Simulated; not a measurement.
# ZnO: a jump into a vacancy on the Zn sites, part 2 of 2

The task, for ZnO: relax the cell and find the energy that an atom of Zn needs to jump into a neighbouring vacancy.

DFT PBE, scalar-relativistic, plane waves, PAW.

## Step 6: The atom set half-way, relaxed in that symmetry

File input.yaml:

```yaml
crystal:
  lattice:
    - [-4.6186772044, 4.6186772044, -4.6186772044]
    - [-4.6186772044, -4.6186772044, 4.6186772044]
    - [4.6186772044, 4.6186772044, 4.6186772044]
  atoms:
    - { symbol: Zn, position: [0.625, -0.125, 0.5] }
    - { symbol: Zn, position: [0.5, 0.75, 0.75] }
    - { symbol: Zn, position: [0.25, 0.25, 0.5] }
    - { symbol: Zn, position: [0.25, 0.0, 0.75] }
    - { symbol: Zn, position: [0.25, 0.75, 0.0] }
    - { symbol: Zn, position: [0.0, 0.5, 0.5] }
    - { symbol: Zn, position: [0.0, 0.25, 0.75] }
    - { symbol: Zn, position: [0.0, 0.0, 0.0] }
    - { symbol: Zn, position: [0.0, 0.75, 0.25] }
    - { symbol: Zn, position: [0.75, 0.5, 0.75] }
    - { symbol: Zn, position: [0.75, 0.25, 0.0] }
    - { symbol: Zn, position: [0.75, 0.0, 0.25] }
    - { symbol: Zn, position: [0.5, 0.5, 0.0] }
    - { symbol: Zn, position: [0.5, 0.25, 0.25] }
    - { symbol: Zn, position: [0.25, 0.5, 0.25] }
    - { symbol: O, position: [0.0, 0.0, 0.75] }
    - { symbol: O, position: [0.75, 0.25, 0.75] }
    - { symbol: O, position: [0.75, 0.0, 0.0] }
    - { symbol: O, position: [0.5, 0.5, 0.75] }
    - { symbol: O, position: [0.5, 0.25, 0.0] }
    - { symbol: O, position: [0.5, 0.0, 0.25] }
    - { symbol: O, position: [0.25, 0.75, 0.75] }
    - { symbol: O, position: [0.25, 0.5, 0.0] }
    - { symbol: O, position: [0.25, 0.25, 0.25] }
    - { symbol: O, position: [0.25, 0.0, 0.5] }
    - { symbol: O, position: [0.0, 0.75, 0.0] }
    - { symbol: O, position: [0.0, 0.5, 0.25] }
    - { symbol: O, position: [0.0, 0.25, 0.5] }
    - { symbol: O, position: [0.75, 0.75, 0.25] }
    - { symbol: O, position: [0.75, 0.5, 0.5] }
    - { symbol: O, position: [0.5, 0.75, 0.5] }
basis:
  ecutwfc: 420
kpoints:
  mp_grid: { grid: [4, 4, 4] }
hamiltonian:
  xc: pbe
scf:
  occupations: { method: gaussian, width: 0.05 }
output:
  forces: true
  stress: true
  eigenvalues: true
  write_density: true
  write_potential: true
  elf: true
  volumetric_format: npy
relax:
  adjacent_minimum: "off"
  f_tol: 0.02
  max_steps: 60
  escape_saddle: false
```

Command:

```
$ dft run input.yaml --threads 4 --pin off --max-ram 2560MiB --backend cpu --events-out ev --progress --plain --runs-dir out
```

The program printed:

```text
Warning: output.stress: scf.convergence.dr2_threshold = 1e-7 eV (the SCF's general default) is looser than the 3.1e-9 eV advised for a printed stress (1e-10 eV for each atom of the cell: 31). What an SCF threshold leaves in a stress goes as its square root, and in the free energy as the threshold itself, and one threshold admits the most on a small cell: of the crystals measured, under no hybrid functional and no lock of the moments, on runs that ended without the residual-converged pass, on stresses that held no estimate of that error, the worst erred by over 100 MPa in a component at 1e-7 eV an atom and by under 5 at 1e-10. Every solve of this run answers to scf.convergence.dr2_threshold, and the tensor of one is reported: a single SCF on the reported geometry and on this run's grids (its basis.xc_grid and basis.ecutrho_ratio typed), with scf.convergence.dr2_threshold at 3.1e-9 eV or tighter, prints it and tightens no other solve. Else set scf.convergence.dr2_threshold to 3.1e-9 eV or tighter. The threshold is an SCF's pass mark: one that does not reach it within its budget of iterations ends unconverged, or closes short of it on a stop that the run arms, and scf.convergence.dr2_threshold's page says what that costs each kind of run
Engine: dft, x86_64-unknown-linux-gnu
Pseudopotentials: kind: paw
Pseudopotential: Zn, paw, valence charge 12, recommended cutoff 420 eV (normal), Zn.paw
Pseudopotential: O, paw, valence charge 6, recommended cutoff 420 eV (normal), O.paw
Functional definition: PBE
  parameter kappa = 0.804
  parameter beta = 0.06672455060314922
  exchange = pbe_x(kappa = kappa, mu = beta*pi^2/3)
  correlation = pbe_c(beta = beta)
Crystal: 31 atoms, lattice volume = 394.106 Å³
Basis set: ecut = 420 eV, 7803 PW (Γ), exchange–correlation on 108×108×108 points (8 copies of the dense FFT grid, shifted against one another)
Bands: 169, of which v1, the nominal top of the filled ones, is band 138 counted from 1 (137 counted from 0)
Symmetry: 4 space group operations
Space group: Fmm2 (ITA 42), of the structure as read, at distance tolerance 7.3e-5 Å
k-points: 18 of 64 (time reversal used)
Non-local potential: Zn, projectors of the file, l = 0: 2, l = 1: 2, l = 2: 3, l = 3: 1
Non-local potential: O, projectors of the file, l = 0: 2, l = 1: 2, l = 2: 1
PAW form: soft (Blöchl's): semilocal exchange-correlation on the pseudo side does not see the compensation charge
PAW one-centre angular grid: Zn, 590 points (default); XC on 64 Gauss nodes
PAW one-centre angular grid: O, 110 points (default); XC on 64 Gauss nodes
Initial density: superposition of atomic densities (neutral atoms: chi_scale 0, normalization atom), corrected by the library's trained network
Initial wavefunctions: pseudopotential atomic-orbital guess
Functional: x = pbe(κ = 0.804, μ = 0.2195149727645171), c = pbe(β = 0.06672455060314922)
SCF iter   1: F=—  HF=-58847.255329 eV  |F-HF|=—  |Δ(HF+E_count)|=         —  Δρ=1.36e-2  dr2=6.30e-1  ethr=1.77e-3  ⟨swp⟩=5.8  Hψ=12995  notcnv=0  defer=32
preconditioner: auto → LDOS  [metal: Δε(μ)=0.007 eV  Ē_g=12.385 eV  σ=0.050 eV  W_gap=0.08  n_scr=134 (ndim 8)  ℏωp=31.1 eV  f_vac=0.050  D(μ)=16.35/eV (n_scr^D=140)  β→1.0]
SCF iter   2: F=—  HF=-58847.190776 eV  |F-HF|=—  |Δ(HF+E_count)|=   6.46e-2  Δρ=7.72e-3  dr2=2.43e-1  ethr=2.28e-4  ⟨swp⟩=2.8  Hψ=6134  notcnv=0  defer=441
SCF iter   3: F=—  HF=-58847.173894 eV  |F-HF|=—  |Δ(HF+E_count)|=   1.69e-2  Δρ=4.92e-3  dr2=1.16e-1  ethr=8.79e-5  ⟨swp⟩=2.2  Hψ=5207  notcnv=0  defer=441
SCF iter   4: F=—  HF=-58847.163864 eV  |F-HF|=—  |Δ(HF+E_count)|=   1.00e-2  Δρ=3.61e-3  dr2=6.31e-2  ethr=4.21e-5  ⟨swp⟩=2.1  Hψ=5619  notcnv=0  defer=440
SCF iter   5: F=—  HF=-58847.160234 eV  |F-HF|=—  |Δ(HF+E_count)|=   3.63e-3  Δρ=1.90e-3  dr2=1.85e-2  ethr=2.29e-5  ⟨swp⟩=1.0  Hψ=2602  notcnv=0  defer=440
SCF iter   6: F=—  HF=-58847.159496 eV  |F-HF|=—  |Δ(HF+E_count)|=   7.38e-4  Δρ=8.55e-4  dr2=3.50e-3  ethr=6.71e-6  ⟨swp⟩=2.0  Hψ=3991  notcnv=0  defer=440
SCF iter   7: F=—  HF=-58847.159106 eV  |F-HF|=—  |Δ(HF+E_count)|=   3.90e-4  Δρ=4.58e-4  dr2=9.77e-4  ethr=1.27e-6  ⟨swp⟩=2.1  Hψ=4827  notcnv=0  defer=440
SCF iter   8: F=—  HF=-58847.158957 eV  |F-HF|=—  |Δ(HF+E_count)|=   1.49e-4  Δρ=1.90e-4  dr2=1.49e-4  ethr=3.54e-7  ⟨swp⟩=2.0  Hψ=4816  notcnv=0  defer=440
SCF iter   9: F=—  HF=-58847.158935 eV  |F-HF|=—  |Δ(HF+E_count)|=   2.11e-5  Δρ=8.55e-5  dr2=2.70e-5  ethr=5.39e-8  ⟨swp⟩=2.1  Hψ=5090  notcnv=0  defer=440
SCF iter  10: F=-58847.158925 eV  HF=-58847.158932 eV  |F-HF|=7.28e-6  |Δ(HF+E_count)|=   3.64e-6  Δρ=4.50e-5  dr2=7.45e-6  ethr=3.62e-9  ⟨swp⟩=16.2  Hψ=33095  notcnv=0
SCF 1 converged in 10 iterations: F = -58847.158925 eV  dr2 = 7.45e-6
relax step   1: F+E_penalty+E_count = -58847.15892452 eV  Δ(F+E_penalty+E_count) = +0.000e0 eV  max|allowed force component| = 8.564e1 eV/Å  Δτ_max = 0.0000 Å  (10 SCF iters, dr2 threshold 1.00e-5 eV, accepted)
[... 14 lines left out ...]
relax step   2: F+E_penalty+E_count = -58860.75751837 eV  Δ(F+E_penalty+E_count) = -1.360e1 eV  max|allowed force component| = 1.949e1 eV/Å  Δτ_max = 0.1907 Å  (9 SCF iters, dr2 threshold 1.00e-4 eV, accepted)
[... 9 lines left out ...]
relax step   3: F+E_penalty+E_count = -58862.72504345 eV  Δ(F+E_penalty+E_count) = -1.968e0 eV  max|allowed force component| = 8.904e0 eV/Å  Δτ_max = 0.0779 Å  (7 SCF iters, dr2 threshold 1.00e-4 eV, accepted)
[... 12 lines left out ...]
relax step   4: F+E_penalty+E_count = -58863.79675553 eV  Δ(F+E_penalty+E_count) = -1.072e0 eV  max|allowed force component| = 3.608e-1 eV/Å  Δτ_max = 0.1590 Å  (9 SCF iters, dr2 threshold 1.00e-4 eV, accepted)
[... 8 lines left out ...]
relax step   5: F+E_penalty+E_count = -58863.80600673 eV  Δ(F+E_penalty+E_count) = -9.251e-3 eV  max|allowed force component| = 3.588e-2 eV/Å  Δτ_max = 0.0255 Å  (6 SCF iters, dr2 threshold 8.13e-6 eV, accepted)
[... 9 lines left out ...]
relax step   6: F+E_penalty+E_count = -58863.80623942 eV  Δ(F+E_penalty+E_count) = -2.327e-4 eV  max|allowed force component| = 3.330e-3 eV/Å  Δτ_max = 0.0045 Å  (7 SCF iters, accepted)
SCF converged after 7 iterations
Free energy (F): -58863.806239 eV
Harris-Foulkes:  -58863.806239 eV  (|F-HF|=2.69e-8)
Internal energy: -58863.787903 eV  (E = F + TS)
E sigma→0 (E₀):  -58863.797071 eV
Entropy (-TS):   -0.018337 eV (-0.592 meV/atom)
Fermi energy:    5.836013 eV
--- Per-component energies (eV) ---
  E_band       = 175.720182
  E_kinetic    = 4735.034063
  E_local      = -31886.481615  (includes V_loc(G=0)·N_el)
  E_nonlocal   = 10045.004764
  E_hartree    = 13071.293367
  E_xc         = -3215.404364
  E_vxc        = -2256.859946  (∫ρ·V_xc dr)
  E_paw        = -29994.062300  (= ΣΔE_a)
  E_vpaw       = -6603.596570  (= ΣTr[D̂ρ^β])
  E_aug_tail   = 0.033189  (compensation charges beyond the density's cutoff)
  E_ewald      = -21619.205007
  E_smearing   = -0.018337  (= −TS)
  E_closure    = -0.000000  (closes the sum)
  Σ components = -58863.806239   (vs F -58863.806239, Δ=0.00e0)
--- Forces (eV/Å), atoms counted from 1 ---
  atom   1  Zn    -0.00271292     0.00000000     0.00000000
  atom   2  Zn    -0.00065222    -0.00096858    -0.00096858
  atom   3  Zn     0.00055129    -0.00077607     0.00077607
  atom   4  Zn    -0.00035633     0.00075656     0.00070893
  atom   5  Zn    -0.00032261     0.00104907    -0.00037628
  atom   6  Zn     0.00055129     0.00077607    -0.00077607
  atom   7  Zn     0.00034153     0.00054532     0.00054532
  atom   8  Zn    -0.00032261    -0.00104907     0.00037628
  atom   9  Zn    -0.00035633    -0.00070893    -0.00075656
  atom  10  Zn    -0.00035633     0.00070893     0.00075656
  atom  11  Zn    -0.00032261     0.00037628    -0.00104907
  atom  12  Zn     0.00034153    -0.00054532    -0.00054532
  atom  13  Zn    -0.00032261    -0.00037628     0.00104907
  atom  14  Zn    -0.00035633    -0.00075656    -0.00070893
  atom  15  Zn    -0.00065222     0.00096858     0.00096858
  atom  16  O      0.00087066     0.00333035    -0.00313766
  atom  17  O      0.00087066    -0.00313766     0.00333035
  atom  18  O      0.00007453    -0.00020079    -0.00020079
  atom  19  O     -0.00035406     0.00016651    -0.00045792
  atom  20  O     -0.00091088     0.00000000     0.00000000
  atom  21  O      0.00087066    -0.00333035     0.00313766
  atom  22  O     -0.00035406    -0.00045792     0.00016651
  atom  23  O      0.00007453     0.00020079     0.00020079
  atom  24  O     -0.00035406     0.00045792    -0.00016651
  atom  25  O      0.00033404     0.00091659    -0.00091659
  atom  26  O     -0.00091088    -0.00000000    -0.00000000
  atom  27  O     -0.00035406    -0.00016651     0.00045792
  atom  28  O      0.00139493    -0.00000000     0.00000000
  atom  29  O      0.00087066     0.00313766    -0.00333035
  atom  30  O      0.00033404    -0.00091659     0.00091659
  atom  31  O      0.00246871     0.00000000    -0.00000000
  max |Σ_I F_I| component: 2.21e-5 eV/Å
--- Stress (GPa, compression-positive) ---
        0.248227      -0.000000       0.000000
       -0.000000      -2.605411       0.663128
        0.000000       0.663128      -2.605411
  P = ⅓ Tr σ = -1.6542 GPa (-16.542 kbar)
--- Band table (eV; the first three rows and the last of 18) ---
  k-point 0: bands = ["-11.7344", "-11.3695", "-11.2641", "-11.1889", "-11.1302", "-11.1284", "-11.1085", "-11.0706", "-11.0239", "-10.9018", "-10.8876", "-10.8373", "-10.7434", "-10.6824", "-10.6794", "-10.6476", "-0.0137", "0.0215", "0.0293", "0.0436", "0.2141", "0.3122", "0.3271", "0.3531", "0.3784", "0.3922", "0.4042", "0.4071", "0.4245", "0.4537", "0.4773", "0.4847", "0.5097", "0.5145", "0.5346", "0.5391", "0.5651", "0.5876", "0.6084", "0.6256", "0.6273", "0.6360", "0.6474", "0.6515", "0.6854", "0.6924", "0.6940", "0.7259", "0.7536", "0.7910", "0.7964", "0.8506", "0.8772", "0.9565", "0.9881", "1.0109", "1.0597", "1.0766", "1.1498", "1.1575", "1.1953", "1.2062", "1.2941", "1.3753", "1.3795", "1.3873", "1.4008", "1.4157", "1.4169", "1.4424", "1.4540", "1.4628", "1.4630", "1.4731", "1.4733", "1.5216", "1.5269", "1.5479", "1.5513", "1.5543", "1.5616", "1.5671", "1.5709", "1.5822", "1.5825", "1.5849", "1.5880", "1.6029", "1.6152", "1.6399", "1.6551", "2.4843", "2.5217", "2.5757", "2.5939", "2.6625", "2.7273", "2.7636", "2.8230", "2.8560", "2.8688", "2.8868", "2.9144", "2.9280", "2.9892", "3.6029", "3.7365", "3.7475", "3.8250", "3.8297", "3.8673", "3.8965", "3.9300", "3.9561", "4.0258", "4.1284", "4.1792", "4.2031", "4.2078", "4.2787", "4.3295", "4.3990", "4.7690", "4.8624", "5.0825", "5.1423", "5.2115", "5.2464", "5.2911", "5.3530", "5.3744", "5.4297", "5.4348", "5.4527", "5.4737", "5.6161", "6.0017", "6.0190", "6.0467", "6.9138", "10.7370", "11.4004", "11.5502", "11.5864", "11.7014", "11.7899", "11.8120", "11.8207", "11.8508", "11.9001", "11.9103", "11.9757", "12.2257", "12.5409", "12.7921", "14.5347", "14.5756", "14.8716", "14.9741", "15.1783", "15.1948", "15.2030", "15.3173", "15.4387", "15.5004", "15.6205", "15.6420", "15.6544", "15.8594"]
[... 3 lines left out ...]
--- Relaxed structure (6 steps of the walk, 6 accepted, 0 SCFs on fresh bases) ---
  F+E_penalty+E_count = -58863.80623942 eV   max|allowed force component| = 3.330e-3 eV/Å
  atoms:
    - { symbol: Zn, position: [0.671735597695368, -0.07826440230463218, 0.5000000000000001] }
    - { symbol: Zn, position: [0.4898685609184652, 0.7398685609184652, 0.7524418986792383] }
    - { symbol: Zn, position: [0.2614439822945938, 0.24626318591126758, 0.5] }
    - { symbol: Zn, position: [0.2337591259370576, -0.003302359141631017, 0.7437839627468866] }
    - { symbol: Zn, position: [0.2579835890087181, 0.7625170001536546, 0.020982898266939443] }
    - { symbol: Zn, position: [-0.0037368140887324283, 0.5114439822945939, 0.5000000000000001] }
    - { symbol: Zn, position: [0.026550559532168505, 0.2765505595321686, 0.7573148838696607] }
    - { symbol: Zn, position: [-0.00846589811328477, -0.012999309258221396, -0.020982898266939415] }
    - { symbol: Zn, position: [-0.010024836809829102, 0.7529136781114824, 0.2562160372531135] }
    - { symbol: Zn, position: [0.7466976408583689, 0.4837591259370575, 0.7437839627468866] }
    - { symbol: Zn, position: [0.7370006907417785, 0.24153410188671526, -0.020982898266939443] }
    - { symbol: Zn, position: [0.7692356756625078, 0.019235675662507834, 0.24268511613033938] }
    - { symbol: Zn, position: [0.5125170001536546, 0.5079835890087181, 0.02098289826693942] }
    - { symbol: Zn, position: [0.5029136781114824, 0.23997516319017084, 0.25621603725311337] }
    - { symbol: Zn, position: [0.237426662239227, 0.48742666223922704, 0.24755810132076184] }
    - { symbol: O, position: [-0.01218281057664844, 0.012249698807808573, 0.7421340283831397] }
    - { symbol: O, position: [0.7622496988078086, 0.23781718942335162, 0.7421340283831398] }
    - { symbol: O, position: [0.7473670107178174, -0.0026329892821826406, -0.014055080009416354] }
    - { symbol: O, position: [0.5043288267060321, 0.49514012236384297, 0.7600511846213205] }
    - { symbol: O, position: [0.49523827493573325, 0.24523827493573325, 0.0] }
    - { symbol: O, position: [0.5201156704246689, -0.004316838959788238, 0.2578659716168602] }
    - { symbol: O, position: [0.24514012236384303, 0.7543288267060321, 0.7600511846213205] }
    - { symbol: O, position: [0.2614220907272337, 0.5114220907272338, 0.014055080009416396] }
    - { symbol: O, position: [0.2442776420847116, 0.2350889377425226, 0.23994881537867963] }
    - { symbol: O, position: [0.22475527540106174, -0.003731238713151175, 0.5] }
    - { symbol: O, position: [-0.004761725064266753, 0.7452382749357332, 0.0] }
    - { symbol: O, position: [-0.014911062257477403, 0.4942776420847116, 0.23994881537867963] }
    - { symbol: O, position: [0.016326082320314253, 0.26632608232031424, 0.5] }
    - { symbol: O, position: [0.7456831610402117, 0.7701156704246689, 0.25786597161686026] }
    - { symbol: O, position: [0.7462687612868488, 0.4747552754010618, 0.5] }
    - { symbol: O, position: [0.4687777669405635, 0.7187777669405635, 0.5] }
```

Wall time 3.6 min (4 threads of Intel Xeon at 2.30GHz, shared host); peak memory 2 GiB.

Relaxation path:

| step | E - E(step 1) (eV/cell) | largest force component (eV/Å) |
| --- | --- | --- |
| 1 | 0.0000 | 85.6395 |
| 2 | -13.5986 | 19.4892 |
| 3 | -15.5661 | 8.9039 |
| 4 | -16.6378 | 0.3608 |
| 5 | -16.6471 | 0.0359 |
| 6 | -16.6473 | 0.0033 |

Step 1 is the start.

Density in a lattice plane of the grid's cell (edges 8.00 and 8.00 Å, at 0.240 of the third edge), which holds Zn and O.

Ten even steps from ' ' (0.02 e/Å³) to '@' (33.12 e/Å³):
```
                      ......        ..          
                                                
                                                
::..                              ......        
@@..                              ....        **
..                                          ..--
                                                
                                                
..          ..                                  
::..      ++@@::                              ..
..      ..++--                                ..
                                                
                                                
                                                
          ..::..      --@@--                    
          ....        --++..                    
                                                
                                                
                                    --++..      
                        ....      ::@@++        
```
Columns run along the first of these edges and rows up along the second, over one cell in 24 and 20 even steps from the bottom left corner. Atoms in the plane (fractional): Zn at (0.99, 0.75), Zn at (0.77, 0.02), Zn at (0.50, 0.24), Zn at (0.24, 0.49), O at (0.52, 1.00), O at (0.24, 0.24), O at (0.99, 0.49), O at (0.75, 0.77).

ELF in the same plane.

Ten even steps from ' ' (0.00) to '@' (0.82):
```
                ..++@@@@##@@%%::..    ........  
......          ..++%%@@@@%%==......::::--::....
::......        ..::==++==::  ..--##@@@@%%==..::
    ....            ..      ..==%%@@##@@%%--..  
    ....                    ::%%@@**++@@##..    
  ......                    --%%@@@@@@%%--..    
....::..    ......          ::++%%%%##==........
##%%##--....::......        ..::::::..    ..::==
@@@@@@--....    ....                    ..==%%@@
==@@%%..        ....                    ::##@@**
@@@@==..      ..::..                    ==%%@@%%
%%++................    ......          --##@@@@
--........::++####==....::::....        ..--====
      ::**@@@@@@@@++....    ......              
    ..**@@%%==%%@@--..      ..::..              
    --##@@%%##@@##..        ....      ....      
    ::##@@@@@@##--............::......::......  
    ..--++**==::......::==**##++::............  
        ....      ..++%%@@@@@@**::        ::..  
                ..==%%@@++**@@++..        ::..  
```
Columns run along the first of these edges and rows up along the second, over one cell in 24 and 20 even steps from the bottom left corner. Atoms in the plane (fractional): Zn at (0.99, 0.75), Zn at (0.77, 0.02), Zn at (0.50, 0.24), Zn at (0.24, 0.49), O at (0.52, 1.00), O at (0.24, 0.24), O at (0.99, 0.49), O at (0.75, 0.77).

Both are smooth fields of the valence electrons: close to the nuclei they are not physical.

Outside the cores ELF peaks at 0.85 in the shell around O, 0.6 Å from O; 0.85 beside O, off the lines to its neighbours, 0.6 Å from O.

## Step 7: Results

The summary covers parts 1 to 2. Changes of volume or cell count from the first structure of part 1.

| quantity | value |
| --- | --- |
| relaxed cell (conventional) | a = 4.619 Å, b = 4.619 Å, c = 4.619 Å, α = 90.00°, β = 90.00°, γ = 90.00° |
| space group (0.01 Å) | F-43m (No. 216) |
| volume | 12.32 Å³/atom |
| formation energy (elements from runs with the same settings, not shown) | -1.42 eV/atom |
| half-way point above the relaxed vacancy | 1.21 eV |

**Reading.** The relaxed volume is 0.7 % smaller than at the start. The start is a reported cell, which holds thermal expansion that this zero-temperature run lacks. The half-way point lies 1.21 eV above the relaxed vacancy, with the atom 0.45 Å off the straight line; that is the barrier if the point is a first-order saddle. A cell of 31 atoms lets the vacancy feel its images, so the value is not converged with size. Spin polarisation is off in the runs that give these values; a magnetic solution could lie lower.
